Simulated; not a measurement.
# SbAs (R3m): further runs

The runs below take SbAs through single point, relaxation of cell and atoms, with PBE, LDA, PBEsol.

Program: an electronic-structure code. These are calculated values, not measurements. Logs are shortened: lines on timing, memory, paths and dates and some standing lists are left out, and cuts for length are marked.

## Step 1: Starting point

Symmetry: R3m, No. 160, trigonal system. The conventional cell has a = 4.065 Å, b = 4.065 Å, c = 11.150 Å, α = 90.00°, β = 90.00°, γ = 120.00°. Sb (site symmetry 3m) has 3 As at 2.73 Å as nearest neighbours. As (site symmetry 3m) is surrounded by 3 Sb at 2.73 Å.

The cell is a database's computed one.

## Step 2: Single point, PBE

The input, input.yaml:

```yaml
crystal:
  lattice:
    - [2.0327141219, 1.1735880455, 3.7165943]
    - [-2.0327141219, 1.1735880455, 3.7165943]
    - [0.0, -2.3471760909, 3.7165943]
  atoms:
    - { symbol: Sb, position: [0.77090159, 0.77090159, 0.77090159] }
    - { symbol: As, position: [0.22910041, 0.22910041, 0.22910041] }
hamiltonian:
  xc: pbe
  pseudopotentials: { kind: paw }
kpoints:
  mp_grid: { grid: [8, 8, 8] }
scf:
  occupations: { method: gaussian, width: 0.011 }
output:
  forces: true
  stress: true
  eigenvalues: true
  write_density: true
  write_potential: true
  elf: true
  volumetric_format: npy
```

Potentials or basis: built-in PAW.

Command:

```console
$ dft run input.yaml --threads 2 --pin off --max-ram 5632MiB --backend cpu --events-out ev --progress --plain --runs-dir out
```

The log of the run:

```text
Warning: RAYON_NUM_THREADS=2 ignored (pool sized by the plan → 2); use --threads N
Engine: dft, x86_64-unknown-linux-gnu
Pseudopotentials: kind: paw
Pseudopotential: Sb, paw, valence charge 15, recommended cutoff 420 eV (normal), Sb.paw
Pseudopotential: As, paw, valence charge 15, recommended cutoff 420 eV (normal), As.paw
Functional definition: PBE
  parameter kappa = 0.804
  parameter beta = 0.06672455060314922
  exchange = pbe_x(kappa = kappa, mu = beta*pi^2/3)
  correlation = pbe_c(beta = beta)
Crystal: 2 atoms, lattice volume = 53.197 Å³
Basis set: ecut = 420 eV, 1027 PW (Γ), exchange–correlation on 60×60×60 points (8 copies of the dense FFT grid, shifted against one another)
Bands: 19, of which v1, the nominal top of the filled ones, is band 15 counted from 1 (14 counted from 0)
Symmetry: 6 space group operations
Space group: R3m (ITA 160), of the structure as read, at distance tolerance 3.8e-5 Å
k-points: 65 of 512 (time reversal used)
Non-local potential: Sb, projectors of the file, l = 0: 2, l = 1: 2, l = 2: 2, l = 3: 2
Non-local potential: As, projectors of the file, l = 0: 2, l = 1: 2, l = 2: 3, l = 3: 1
PAW form: soft (Blöchl's): semilocal exchange-correlation on the pseudo side does not see the compensation charge
PAW one-centre angular grid: Sb, 590 points (default); XC on 64 Gauss nodes
PAW one-centre angular grid: As, 590 points (default); XC on 64 Gauss nodes
Initial density: superposition of atomic densities (neutral atoms: chi_scale 0, normalization atom), corrected by the library's trained network
Initial wavefunctions: pseudopotential atomic-orbital guess
Functional: x = pbe(κ = 0.804, μ = 0.2195149727645171), c = pbe(β = 0.06672455060314922)
SCF iter   1: F=—  HF=-11340.650543 eV  |F-HF|=—  |Δ(HF+E_count)|=         —  Δρ=1.98e-3  dr2=3.04e-3  ethr=1.77e-3  ⟨swp⟩=6.3  Hψ=6411  notcnv=0
preconditioner: auto → none  [insulator: Δε(μ)=0.126 eV  Ē_g=9.233 eV  σ=0.011 eV  W_gap=0.50  n_scr=14 (ndim 8)  ℏωp=16.1 eV  f_vac=0.006  D(μ)=1.20/eV (n_scr^D=8)  ε∞_Penn≈4.0]
SCF iter   2: F=—  HF=-11340.649213 eV  |F-HF|=—  |Δ(HF+E_count)|=   1.33e-3  Δρ=8.35e-4  dr2=4.87e-4  ethr=1.01e-5  ⟨swp⟩=2.4  Hψ=2759  notcnv=0
SCF iter   3: F=—  HF=-11340.649222 eV  |F-HF|=—  |Δ(HF+E_count)|=   8.83e-6  Δρ=3.47e-4  dr2=7.92e-5  ethr=1.62e-6  ⟨swp⟩=3.0  Hψ=2470  notcnv=0
SCF iter   4: F=—  HF=-11340.649234 eV  |F-HF|=—  |Δ(HF+E_count)|=   1.21e-5  Δρ=7.20e-5  dr2=2.51e-6  ethr=2.64e-7  ⟨swp⟩=2.0  Hψ=1448  notcnv=0
SCF iter   5: F=—  HF=-11340.649235 eV  |F-HF|=—  |Δ(HF+E_count)|=   1.41e-6  Δρ=2.52e-5  dr2=1.51e-7  ethr=8.38e-9  ⟨swp⟩=2.3  Hψ=1651  notcnv=0
SCF iter   6: F=-11340.649236 eV  HF=-11340.649236 eV  |F-HF|=1.80e-9  |Δ(HF+E_count)|=   4.33e-7  Δρ=4.10e-6  dr2=7.88e-9  ethr=3.33e-10  ⟨swp⟩=9.4  Hψ=9509  notcnv=0
SCF 1 converged in 6 iterations: F = -11340.649236 eV  dr2 = 7.88e-9
SCF converged after 6 iterations
Free energy (F): -11340.649236 eV
Harris-Foulkes:  -11340.649236 eV  (|F-HF|=1.80e-9)
Internal energy: -11340.649163 eV  (E = F + TS)
E sigma→0 (E₀):  -11340.649199 eV
Entropy (-TS):   -0.000073 eV (-0.036 meV/atom)
Fermi energy:    10.017808 eV
--- Per-component energies (eV) ---
  E_band       = -414.555008
  E_kinetic    = 308.957416
  E_local      = -3353.298081  (includes V_loc(G=0)·N_el)
  E_nonlocal   = -308.834314
  E_hartree    = 1687.297604
  E_xc         = -217.512633
  E_vxc        = -175.215159  (∫ρ·V_xc dr)
  E_paw        = -6409.564452  (= ΣΔE_a)
  E_vpaw       = -260.762036  (= ΣTr[D̂ρ^β])
  E_aug_tail   = 0.000007  (compensation charges beyond the density's cutoff)
  E_ewald      = -3047.694711
  E_smearing   = -0.000073  (= −TS)
  E_closure    = -0.000000  (closes the sum)
  Σ components = -11340.649236   (vs F -11340.649236, Δ=0.00e0)
--- Forces (eV/Å), atoms counted from 1 ---
  atom   1  Sb     0.00000000    -0.00000000    -0.16222968
  atom   2  As     0.00000000     0.00000000     0.16223596
  max |Σ_I F_I| component: 6.28e-6 eV/Å
--- Stress (GPa, compression-positive) ---
        1.368463      -0.000000      -0.000000
        0.000000       1.368463      -0.000000
        0.000000      -0.000000       0.703903
  P = ⅓ Tr σ = 1.1469 GPa (11.469 kbar)
--- Band table (eV; the first three rows and the last of 65) ---
  k-point 0: bands = ["-26.0393", "-26.0393", "-26.0257", "-26.0257", "-26.0190", "-19.5142", "-19.5142", "-19.4821", "-19.4821", "-19.4748", "-3.6770", "4.3795", "7.6567", "8.0996", "8.0996", "11.7925", "12.7579", "12.7579", "16.0033"]
  k-point 1: bands = ["-26.0393", "-26.0392", "-26.0257", "-26.0257", "-26.0189", "-19.5145", "-19.5130", "-19.4826", "-19.4825", "-19.4739", "-3.4979", "3.7818", "7.6942", "8.0063", "8.1585", "11.8662", "12.3328", "12.4874", "15.1917"]
  k-point 2: bands = ["-26.0391", "-26.0387", "-26.0256", "-26.0256", "-26.0187", "-19.5154", "-19.5099", "-19.4838", "-19.4834", "-19.4718", "-2.9720", "2.4399", "7.5678", "7.8120", "8.5668", "11.1428", "11.6279", "11.8216", "15.3931"]
  k-point 64: bands = ["-26.0392", "-26.0392", "-26.0253", "-26.0253", "-26.0188", "-19.5154", "-19.5154", "-19.4805", "-19.4805", "-19.4731", "-2.4659", "0.7283", "8.4230", "8.4230", "9.3077", "10.6055", "10.6055", "11.4128", "17.1173"]
```

Run time: 4.8 s. Hardware: 2 threads of Intel Xeon Platinum 8259CL at 2.50GHz (Skylake/Cascade Lake), shared host; peak memory 0.45 GiB.

What came out:

- Free energy: -11340.6492 eV
- Pressure: 1.1 GPa
- Largest force: 0.162 eV/Å
- Band gap on the k mesh: none (metal or under the smearing width)

Forces on the atoms (eV/Å):
```
Sb   0.000  0.000 -0.162
As   0.000  0.000  0.162
```

Stress tensor (GPa, compression positive):
```
1.37 0.00 0.00
0.00 1.37 0.00
0.00 0.00 0.70
```

Spin-orbit coupling is left out, which matters for the levels of Sb.

## Step 3: Relaxation of cell and atoms, PBE

input.yaml: that of step 2 with these lines changed.

```diff
@@ -14,3 +14,3 @@
 scf:
-  occupations: { method: gaussian, width: 0.011 }
+  occupations: { method: fermi_dirac, width: 0.05 }
 output:
@@ -18,6 +18,5 @@
   stress: true
-  eigenvalues: true
-  write_density: true
-  write_potential: true
-  elf: true
-  volumetric_format: npy
+relax:
+  f_tol: 0.01
+  max_steps: 40
+  cell: { stress_tol: 0.05 }
```

Potentials or basis: built-in PAW.

Command:

```console
$ dft run input.yaml --threads 2 --pin off --max-ram 5632MiB --backend cpu --events-out ev --progress --plain --runs-dir out
```

It took 19 s on 2 threads of Intel Xeon Platinum 8259CL at 2.50GHz (Skylake/Cascade Lake), shared host; peak memory 0.48 GiB.

It converged, with:

```
Free energy                            : -11340.6552 eV
Relaxed volume                         : 26.82 Å³/atom
Relaxed cell                           : a = 4.376 Å, b = 4.376 Å, c = 4.376 Å, α = 55.91°, β = 55.91°, γ = 55.91°
Space group after relaxing (to 0.05 Å) : R3m (No. 160)
Energy gained by relaxing              : 2.5 meV/atom
Ionic steps                            : 6
Pressure after relaxing                : 0.0 GPa
```

The path:
| step | energy change (eV) | largest force (eV/Å) | volume (Å³) |
| --- | --- | --- | --- |
| 1 | 0.0000 | 0.1620 | 53.20 |
| 2 | -0.0009 | 0.1647 | 54.52 |
| 3 | -0.0046 | 0.0164 | 53.96 |
| 4 | -0.0049 | 0.0099 | 53.69 |
| 5 | -0.0049 | 0.0010 | 53.63 |
| 6 | -0.0050 | 0.0010 | 53.63 |

Final structure:
```yaml
crystal:
  lattice:
    - [2.05130, 1.18432, 3.67949]
    - [-2.05130, 1.18432, 3.67949]
    - [0.00000, -2.36864, 3.67949]
  atoms:
    - { symbol: Sb, position: [0.76978, 0.76978, 0.76978] }
    - { symbol: As, position: [0.23022, 0.23022, 0.23022] }
```

Caveat: the plane-wave basis is chosen anew once the cell has moved, so the energies of steps on either side of that aren't comparable. The run has no spin-orbit coupling, so splittings on Sb are missing.

## Step 4: Relaxation of cell and atoms, LDA

input.yaml: that of step 3 with these lines changed.

```diff
@@ -9,3 +9,3 @@
 hamiltonian:
-  xc: pbe
+  xc: lda
   pseudopotentials: { kind: paw }
```

Command:

```console
$ dft run input.yaml --threads 2 --pin off --max-ram 5632MiB --backend cpu --events-out ev --progress --plain --runs-dir out
```

Run time: 30 s. Hardware: 2 threads of Intel Xeon Platinum 8259CL at 2.50GHz (Skylake/Cascade Lake), shared host; peak memory 0.43 GiB.

The run converged. Its results:

| Item | Value |
| --- | --- |
| Free energy | -11109.5217 eV |
| Relaxed volume | 24.51 Å³/atom |
| Relaxed cell | a = 4.186 Å, b = 4.186 Å, c = 4.186 Å, α = 57.61°, β = 57.61°, γ = 57.61° |
| Space group after relaxing (to 0.05 Å) | R3m (No. 160) |
| Energy gained by relaxing | 24.6 meV/atom |
| Ionic steps | 8 |
| Pressure after relaxing | 0.0 GPa |

Step by step:
```csv
step,energy change (eV),largest force (eV/Å),volume (Å³)
1,0.0000,0.0017,53.20
2,-0.0291,0.0838,47.40
3,-0.0468,0.0242,49.40
4,-0.0496,0.0437,49.25
5,-0.0501,0.0056,49.03
6,-0.0492,0.0055,49.03
7,-0.0492,0.0001,49.02
8,-0.0492,0.0001,49.02
```

Final structure:
```
CELL_PARAMETERS angstrom
2.01689 1.16445 3.47843
-2.01689 1.16445 3.47843
0.00000 -2.32890 3.47843
ATOMIC_POSITIONS crystal
Sb 0.76646 0.76646 0.76646
As 0.23354 0.23354 0.23354
```

Caveat: the plane-wave basis is chosen anew once the cell has moved, so the energies of steps on either side of that aren't comparable; the PAW data sets come from PBE, with cores solved anew for the run's functional, which leaves a small shift of forces and pressure. Spin-orbit coupling is left out, which matters for the levels of Sb.

## Step 5: Relaxation of cell and atoms, PBEsol

input.yaml: that of step 4 with these lines changed.

```diff
@@ -9,3 +9,3 @@
 hamiltonian:
-  xc: lda
+  xc: pbesol
   pseudopotentials: { kind: paw }
```

Command:

```console
$ dft run input.yaml --threads 2 --pin off --max-ram 5632MiB --backend cpu --events-out ev --progress --plain --runs-dir out
```

It took 22 s on 2 threads of Intel Xeon Platinum 8259CL at 2.50GHz (Skylake/Cascade Lake), shared host; peak memory 0.44 GiB.

The run converged. Its results:

* Free energy: -11221.1402 eV
* Relaxed volume: 25.05 Å³/atom
* Relaxed cell: a = 4.222 Å, b = 4.222 Å, c = 4.222 Å, α = 57.44°, β = 57.44°, γ = 57.44°
* Space group after relaxing (to 0.05 Å): R3m (No. 160)
* Energy gained by relaxing: 14.2 meV/atom
* Ionic steps: 6
* Pressure after relaxing: 0.0 GPa
* Largest force after relaxing: 0.005 eV/Å

Forces in eV/Å, atoms in the order of the input:
```
Sb   0.000  0.000 -0.005
As   0.000  0.000  0.005
```

Step by step:
```
step  energy change (eV)  largest force (eV/Å)  volume (Å³)
   1              0.0000                0.1003        53.20
   2             -0.0141                0.0451        48.66
   3             -0.0269                0.0140        50.28
   4             -0.0288                0.0355        50.24
   5             -0.0290                0.0051        50.10
   6             -0.0284                0.0052        50.10
```

Final structure:
```
Sb As
1.0
     2.02905    1.17147    3.51278
    -2.02905    1.17147    3.51278
     0.00000   -2.34294    3.51278
Sb As
1 1
Direct
  0.76676 0.76676 0.76676
  0.23325 0.23325 0.23325
```

Caveat: the plane-wave basis is chosen anew once the cell has moved, so the energies of steps on either side of that aren't comparable; the PAW data sets come from PBE, with cores solved anew for the run's functional, which leaves a small shift of forces and pressure.

## Step 6: The runs side by side

| task | level | cell | smearing | pressure (GPa) | relaxed volume (Å³/atom) | largest force (eV/Å) |
| --- | --- | --- | --- | --- | --- | --- |
| single point | PBE | as given | gaussian 0.011 eV | 1.1 | - | 0.16 |
| relaxation of cell and atoms | PBE | relaxed | fermi-dirac 0.05 eV | 0.0 | 26.82 | - |
| relaxation of cell and atoms | LDA | relaxed | fermi-dirac 0.05 eV | 0.0 | 24.51 | - |
| relaxation of cell and atoms | PBEsol | relaxed | fermi-dirac 0.05 eV | 0.0 | 25.05 | 0.01 |

Alike in all rows: potentials or basis built-in PAW; no spin polarisation; k mesh 8 × 8 × 8; cutoff (eV) 420.

Caveats: the plane-wave basis is chosen anew once the cell has moved, so the energies of steps on either side of that aren't comparable (some runs); the PAW data sets come from PBE, with cores solved anew for the run's functional, which leaves a small shift of forces and pressure (some runs).

Absolute energies hang on the potentials; compare differences alone.
